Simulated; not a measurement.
Input

```yaml
crystal:
  lattice:
    - [0.0, 2.7942, 2.7942]
    - [2.7942, 0.0, 2.7942]
    - [2.7942, 2.7942, 0.0]
  atoms:
    - { symbol: Ca, position: [0.0, 0.0, 0.0] }
hamiltonian:
  xc: rpbe
  pseudopotentials:
    kind: paw
    paw:
      Ca: "pseudopotentials/Ca.paw"
basis:
  ecutwfc: 420
  fft_grid_basis: typed
kpoints:
  mp_grid: { grid: [10, 10, 10], shift: [0, 0, 0] }
magnetization:
  spin_polarized: false
scf:
  occupations: { method: fermi_dirac, width: 0.1 }
relax:
  max_steps: 60
  f_tol: 0.01
  cell: {}
```

Terminal output

```
Engine: dft, x86_64-unknown-linux-gnu
Pseudopotentials: kind: paw
Pseudopotential: Ca, paw, valence charge 10, recommended cutoff 420 eV (normal) 
Functional definition: RPBE
  parameter kappa = 0.804
  parameter beta = 0.06672455060314922
  exchange = rpbe_x(kappa = kappa, mu = beta*pi^2/3)
  correlation = pbe_c(beta = beta)
Crystal: 1 atoms, lattice volume = 43.632 Å³
Basis set: ecut = 420 eV, 869 PW (Γ), exchange–correlation on 54×54×54 points (8 copies of the dense FFT grid, shifted against one another)
Bands: 9, of which v1, the nominal top of the filled ones, is band 5 counted from 1 (4 counted from 0)
Symmetry: 48 space group operations
Space group: Fm-3m (ITA 225), of the structure as read, at distance tolerance 3.5e-5 Å
k-points: 47 of 1000
Non-local potential: Ca, projectors of the file, l = 0: 3, l = 1: 2, l = 2: 2
PAW form: soft (Blöchl's): semilocal exchange-correlation on the pseudo side does not see the compensation charge
PAW frozen core: Ca, regenerated for the run's functional, and the local potential with it (the file was generated under x = pbe(κ = 0.804, μ = 0.2195149727645171), c = pbe(β = 0.06672455060314922))
PAW one-centre angular grid: Ca, 110 points (default); XC on 64 Gauss nodes
Initial density: superposition of atomic densities (neutral atoms: chi_scale 0, normalization atom), corrected by the library's trained network
Initial wavefunctions: pseudopotential atomic-orbital guess
Functional: x = rpbe, c = pbe(β = 0.06672455060314922)
SCF iter   1: F=—  HF=-1821.234817 eV  |F-HF|=—  |Δ(HF+E_count)|=         —  Δρ=1.67e-3  dr2=1.02e-3  ethr=1.77e-3  ⟨swp⟩=5.6  Hψ=3368  notcnv=0
SCF iter   2: F=—  HF=-1821.235267 eV  |F-HF|=—  |Δ(HF+E_count)|=   4.49e-4  Δρ=1.06e-3  dr2=4.91e-4  ethr=1.02e-5  ⟨swp⟩=2.1  Hψ=934  notcnv=0
SCF iter   3: F=—  HF=-1821.235549 eV  |F-HF|=—  |Δ(HF+E_count)|=   2.83e-4  Δρ=1.71e-4  dr2=2.28e-5  ethr=4.91e-6  ⟨swp⟩=2.0  Hψ=491  notcnv=0
SCF iter   4: F=—  HF=-1821.235544 eV  |F-HF|=—  |Δ(HF+E_count)|=   4.82e-6  Δρ=9.41e-5  dr2=2.98e-6  ethr=2.28e-7  ⟨swp⟩=2.1  Hψ=681  notcnv=0
SCF iter   5: F=—  HF=-1821.235543 eV  |F-HF|=—  |Δ(HF+E_count)|=   1.13e-6  Δρ=1.87e-5  dr2=2.55e-7  ethr=2.98e-8  ⟨swp⟩=2.2  Hψ=641  notcnv=0
SCF iter   6: F=-1821.235543 eV  HF=-1821.235543 eV  |F-HF|=3.33e-9  |Δ(HF+E_count)|=   1.02e-7  Δρ=2.91e-6  dr2=5.40e-9  ethr=1.00e-9  ⟨swp⟩=3.9  Hψ=1188  notcnv=0
SCF 1 converged in 6 iterations: F = -1821.235543 eV  dr2 = 5.40e-9
relax step   1: F+E_penalty+E_count = -1821.23554310 eV  Δ(F+E_penalty+E_count) = +0.000e0 eV  max|allowed force component| = 0.000e0 eV/Å  Δτ_max = 0.0000 Å  P = +0.303 GPa  Ω = 43.632 Å³  (6 SCF iters, dr2 threshold 1.00e-7 eV, accepted)
Crystal: 1 atoms, lattice volume = 43.973 Å³
Initial density: handed on by an earlier stage of this run
Initial wavefunctions: those handed on with the density
iter 1 solved again at ethr=1.10e-7 eV; its pass at ethr=3.10e-3 eV (dr2=1.10e-5 eV) is discarded
SCF iter   1: F=—  HF=-1821.236025 eV  |F-HF|=—  |Δ(HF+E_count)|=         —  Δρ=1.03e-4  dr2=6.69e-6  ethr=1.10e-7  ⟨swp⟩=2.1  Hψ=3567  notcnv=0
SCF iter   2: F=—  HF=-1821.236027 eV  |F-HF|=—  |Δ(HF+E_count)|=   1.40e-6  Δρ=5.66e-5  dr2=1.44e-6  ethr=6.69e-8  ⟨swp⟩=2.3  Hψ=612  notcnv=0
SCF iter   3: F=-1821.236027 eV  HF=-1821.236027 eV  |F-HF|=3.59e-9  |Δ(HF+E_count)|=   3.91e-7  Δρ=9.30e-6  dr2=4.43e-8  ethr=1.00e-9  ⟨swp⟩=2.9  Hψ=1492  notcnv=0
SCF 2 converged in 3 iterations: F = -1821.236027 eV  dr2 = 4.43e-8
relax step   2: F+E_penalty+E_count = -1821.23602714 eV  Δ(F+E_penalty+E_count) = -4.840e-4 eV  max|allowed force component| = 0.000e0 eV/Å  Δτ_max = 0.0000 Å  P = +0.170 GPa  Ω = 43.973 Å³  energy of the carried Pulay correction = -1.930e-5 eV  (3 SCF iters, dr2 threshold 1.00e-7 eV, accepted)
Crystal: 1 atoms, lattice volume = 44.418 Å³
Basis set: ecut = 420 eV, 893 PW (Γ), exchange–correlation on 54×54×54 points (8 copies of the dense FFT grid, shifted against one another)
iter 1 solved again at ethr=2.25e-7 eV; its pass at ethr=3.10e-3 eV (dr2=2.25e-5 eV) is discarded
SCF iter   1: F=—  HF=-1821.236241 eV  |F-HF|=—  |Δ(HF+E_count)|=         —  Δρ=1.40e-4  dr2=1.30e-5  ethr=2.25e-7  ⟨swp⟩=2.1  Hψ=3566  notcnv=0
SCF iter   2: F=—  HF=-1821.236242 eV  |F-HF|=—  |Δ(HF+E_count)|=   6.37e-7  Δρ=7.69e-5  dr2=2.73e-6  ethr=1.30e-7  ⟨swp⟩=2.4  Hψ=620  notcnv=0
SCF iter   3: F=—  HF=-1821.236243 eV  |F-HF|=—  |Δ(HF+E_count)|=   7.78e-7  Δρ=1.36e-5  dr2=9.50e-8  ethr=2.73e-8  ⟨swp⟩=1.1  Hψ=447  notcnv=0
SCF iter   4: F=-1821.236243 eV  HF=-1821.236243 eV  |F-HF|=1.29e-10  |Δ(HF+E_count)|=   2.30e-8  Δρ=2.00e-6  dr2=5.60e-10  ethr=7.26e-10  ⟨swp⟩=3.9  Hψ=1148  notcnv=0
SCF 3 converged in 4 iterations: F = -1821.236243 eV  dr2 = 5.60e-10
relax step   3: F+E_penalty+E_count = -1821.23624285 eV  Δ(F+E_penalty+E_count) = -2.157e-4 eV  max|allowed force component| = 0.000e0 eV/Å  Δτ_max = 0.0000 Å  P = +0.004 GPa  Ω = 44.418 Å³  energy of the carried Pulay correction = -4.414e-5 eV  (4 SCF iters, dr2 threshold 7.26e-8 eV, accepted)
Initial wavefunctions: pseudopotential atomic-orbital guess (no wavefunctions were taken with the density)
iter 1 solved again at ethr=5.12e-8 eV; its pass at ethr=3.10e-3 eV (dr2=5.12e-6 eV) is discarded
SCF iter   1: F=—  HF=-1821.236289 eV  |F-HF|=—  |Δ(HF+E_count)|=         —  Δρ=2.37e-5  dr2=3.36e-8  ethr=5.12e-8  ⟨swp⟩=3.5  Hψ=4735  notcnv=0
SCF iter   2: F=—  HF=-1821.236290 eV  |F-HF|=—  |Δ(HF+E_count)|=   1.03e-6  Δρ=1.14e-5  dr2=7.35e-9  ethr=3.36e-10  ⟨swp⟩=1.9  Hψ=580  notcnv=0
SCF iter   3: F=—  HF=-1821.236290 eV  |F-HF|=—  |Δ(HF+E_count)|=   1.09e-8  Δρ=5.11e-7  dr2=4.74e-11  ethr=7.35e-11  ⟨swp⟩=2.6  Hψ=643  notcnv=0
SCF iter   4: F=-1821.236290 eV  HF=-1821.236290 eV  |F-HF|=3.41e-12  |Δ(HF+E_count)|=  3.21e-11  Δρ=1.59e-7  dr2=3.15e-12  ethr=1.00e-12  ⟨swp⟩=5.2  Hψ=1456  notcnv=0
SCF 4 converged in 4 iterations: F = -1821.236290 eV  dr2 = 3.15e-12
relax step   4: F+E_penalty+E_count = -1821.23629045 eV  Δ(F+E_penalty+E_count) = -4.761e-5 eV  max|allowed force component| = 0.000e0 eV/Å  Δτ_max = 0.0000 Å  P = +0.004 GPa  Ω = 44.418 Å³  stress off target by 4.08e-3 GPa  SCF on the basis re-selected at this cell (its energy is not comparable with the rows above)  (4 SCF iters)
basis re-selected at this cell: Δ(F+E_penalty+E_count) = -4.761e-5 eV, ΔP = +0.000 GPa vs the last step (what re-selecting the basis moved, of the pressure what is left beyond the Pulay correction that the steps carried, after the strain that the cell walked since its last selection, with what the two solves' SCF thresholds leave and, on support functions, any second-order correction that the steps lacked; it is no measure of the basis error at this ecutwfc). This SCF's stress stands 4.08e-3 GPa from its target on what of the cell is left free (relax.cell.stress_tol is 5.00e-2 GPa) and its largest allowed force component is 0.00e0 eV/Å (relax.f_tol is 1.00e-2 eV/Å): within both
SCF converged after 4 iterations
Free energy (F): -1821.236290 eV
Harris-Foulkes:  -1821.236290 eV  (|F-HF|=3.41e-12)
Internal energy: -1821.196892 eV  (E = F + TS)
E sigma→0 (E₀):  -1821.216591 eV
Entropy (-TS):   -0.039398 eV (-39.398 meV/atom)
Fermi energy:    4.708284 eV
--- Per-component energies (eV) ---
  E_band       = -179.164190
  E_kinetic    = 275.290891
  E_local      = -863.163923  (includes V_loc(G=0)·N_el)
  E_nonlocal   = 62.473744
  E_hartree    = 289.720584
  E_xc         = -136.380557
  E_vxc        = -169.362527  (∫ρ·V_xc dr)
  E_paw        = -861.903369  (= ΣΔE_a)
  E_vpaw       = -63.843507  (= ΣTr[D̂ρ^β])
  E_aug_tail   = -0.000007  (compensation charges beyond the density's cutoff)
  E_ewald      = -587.183014
  E_core_change = -0.051242  (= ΣΔE_core)
  E_smearing   = -0.039398  (= −TS)
  E_closure    = 0.000000  (closes the sum)
  Σ components = -1821.236290   (vs F -1821.236290, Δ=0.00e0)
--- Forces (eV/Å), atoms counted from 1 ---
  atom   1  Ca     0.00000000     0.00000000     0.00000000
  max |Σ_I F_I| component: 1.15e-31 eV/Å
--- Stress (GPa, compression-positive) ---
        0.004075       0.000000       0.000000
        0.000000       0.004075       0.000000
        0.000000       0.000000       0.004075
  P = ⅓ Tr σ = 0.0041 GPa (0.041 kbar)
--- Relaxed structure (3 steps of the walk, 3 accepted, 1 SCFs on fresh bases) ---
  F+E_penalty+E_count = -1821.23629045 eV   max|allowed force component| = 0.000e0 eV/Å   (the final SCF, on the basis selected at the relaxed cell)
  cell:  # Å, volume = 44.4185 Å³
    - [-1.5286116098686765e-34, 2.8108948533823734, 2.8108948533823734]
    - [2.8108948533823734, -2.2929174148030154e-34, 2.8108948533823734]
    - [2.8108948533823734, 2.8108948533823734, -4.9679877320732e-34]
  atoms:
    - { symbol: Ca, position: [0.0, 0.0, 0.0] }
```

Timing: the RPBE relaxation behind this needed 4 s (wall time) on one thread (processor not recorded). The program was a development build.
